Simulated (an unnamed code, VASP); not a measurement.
**SiRu in VASP and in the unnamed code**

INCAR

```
PREC = Accurate
ENCUT = 520
EDIFF = 1E-6
ISMEAR = 0
SIGMA = 0.1
LREAL = False
LASPH = True
NELM = 100
ALGO = Fast
ISIF = 2
LWAVE = False
LCHARG = True
GGA = PE
LELF = True
LVHAR = True
NBANDS = 16
```

File KPOINTS:

```
Automatic mesh
0
Gamma
  14 14 14
```

Contents of POSCAR:

```
SiRu
1.0
    2.9359697279      0.0000000000      0.0000000000
    0.0000000000      2.9359697279      0.0000000000
    0.0000000000      0.0000000000      2.9359697279
Si Ru
1 1
Direct
    0.5000000000      0.5000000000      0.5000000000
    0.0000000000      0.0000000000      0.0000000000
```

Input for the unnamed code:

```yaml
crystal:
  lattice:
    - [2.9359697279, 0.0, 0.0]
    - [0.0, 2.9359697279, 0.0]
    - [0.0, 0.0, 2.9359697279]
  atoms:
    - { symbol: Si, position: [0.5, 0.5, 0.5] }
    - { symbol: Ru, position: [0.0, 0.0, 0.0] }
basis:
  ecutwfc: 420
kpoints:
  mp_grid: { grid: [14, 14, 14] }
  band_path:
    path:
      - [[0.0, 0.0, 0.0], [0.0, 0.5, 0.0], [0.5, 0.5, 0.0], [0.0, 0.0, 0.0], [0.5, 0.5, 0.5], [0.0, 0.5, 0.0]]
      - [[0.5, 0.5, 0.5], [0.5, 0.5, 0.0]]
    npoints: 14
hamiltonian:
  xc: pbe
scf:
  occupations: { method: gaussian, width: 0.1 }
  n_extra_bands: 6
output:
  forces: true
  stress: true
  eigenvalues: true
  populations: true
  dos: { projected: true, de: 0.02, nscf_kmesh: { grid: [21, 21, 21] } }
  bader: true
```

The cell comes from a database or a generator and needn't be the stable form of this composition.

Alike in both runs: task single point; functional PBE; k mesh 14 × 14 × 14; occupations gaussian, width 0.1 eV; no spin polarisation.

|  | VASP | unnamed code |
| --- | --- | --- |
| version | VASP 6.6.1 | unnamed code |
| potentials or method | VASP PAW PBE potentials, release 64 (Si, Ru_pv) | scalar-relativistic, plane waves, PAW |
| plane-wave cutoff (eV) | 520 | 420 |
| valence electrons in the cell | 18 | 20 |

|  | VASP | unnamed code | unnamed code less VASP |
| --- | --- | --- | --- |
| gap on the k mesh at the Fermi level (eV) | none | none | - |
| pressure (GPa) | -0.1 | 0.0 | +0.08 |

A gap of «none» marks a metal or a gap that the smearing closes. The two sets of potentials don't hold the same shells in valence.
